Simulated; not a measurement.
# Sensitivity of the gradients in LuPO4 to the input

This input was run with an electronic-structure code:

```yaml
crystal:
  lattice:
    - [-3.39945, 3.39945, 2.9832]
    - [3.39945, -3.39945, 2.9832]
    - [3.39945, 3.39945, -2.9832]
  atoms:
    - { symbol: Lu, position: [0.75, 0.25, 0.5] }
    - { symbol: Lu, position: [0.0, 0.0, 0.0] }
    - { symbol: P, position: [0.5, 0.5, 0.0] }
    - { symbol: P, position: [0.25, 0.75, 0.5] }
    - { symbol: O, position: [0.5217, 0.3432, 0.1785] }
    - { symbol: O, position: [0.0932, 0.4147, 0.3215] }
    - { symbol: O, position: [0.1647, 0.3432, 0.8215] }
    - { symbol: O, position: [0.0932, 0.7717, 0.6785] }
    - { symbol: O, position: [0.2283, 0.9068, 0.3215] }
    - { symbol: O, position: [0.6568, 0.4783, 0.8215] }
    - { symbol: O, position: [0.5853, 0.9068, 0.6785] }
    - { symbol: O, position: [0.6568, 0.8353, 0.1785] }
kpoints:
  mp_grid: { grid: [2, 2, 2] }
scf:
  occupations: { method: fermi_dirac, width: 0.02 }
hamiltonian:
  xc: pbe
  pseudopotentials: { kind: paw, frozen_core: stored }
output:
  forces: true
  stress: true
  populations: true
  efg: { quadrupole_moments_barn: { Lu: 3.49, O: -0.02558 } }
```

```sh
dft run input.yaml --threads 1 --pin off --max-ram 3072MiB --backend cpu --events-out ev --progress --plain --runs-dir out
```

It converged. Of its output the block on the nuclei alone is shown, without the SCF iterations, energies, forces and stress (one atom of each set):

```
--- PAW observables at the nuclei: V_zz in 10²¹ V/m², potentials from the cell's mean, atoms counted from 1 ---
  atom   1  Lu V_zz =    -0.406784   η = 0.0000   by run symmetry: allowed   C_q = -34.3276 MHz
            electrostatic potential = -13866.594446 V   contact ρ = none
  atom   3  P  V_zz =    -0.371351   η = 0.0000   by run symmetry: allowed
            electrostatic potential = -1493.751553 V   contact ρ = none
  atom   5  O  V_zz =    +9.067906   η = 0.3092   by run symmetry: allowed   C_q = -5.6087 MHz
            electrostatic potential = -625.211987 V   contact ρ = none
```

Problem. Can these gradients be trusted, and how do they compare with a run on standard settings?

Solution. Not as converged values. Against the standard input the change is `kpoints.mp_grid.grid`: [5, 5, 5] → [2, 2, 2]. A site carries the number of its first atom; V_zz in 10²¹ V/m².

| site | V_zz standard | η standard | V_zz here | η here |
| --- | --- | --- | --- | --- |
| Lu | -0.45 | 0.00 | -0.41 | 0.00 |
| P | -0.38 | 0.00 | -0.37 | 0.00 |
| O | 9.07 | 0.30 | 9.07 | 0.31 |

The largest change of V_zz is on Lu, from -0.45 to -0.41. SCF iterations: 8 and 8. In the changed run the k-mesh is coarser than the standard one, so its values aren't converged ones.

On the reference run: At this cell the PBE pressure is 6 GPa, so with PBE the cell would grow if it were relaxed. The largest force is 1.0 eV/Å, so the atoms aren't at the calculated equilibrium and relaxing them would move these values. Without spin–orbit coupling the gradients at and beside Lu can be off by some per cent, at some sites by more.

Of two timed runs behind this (inputs of 12 atoms), the shorter needed 2.2 s of wall time and the longer 9 s, on one thread of Intel Xeon 6975P-C (Granite Rapids). The hosts were shared with other jobs. The program was a development build.
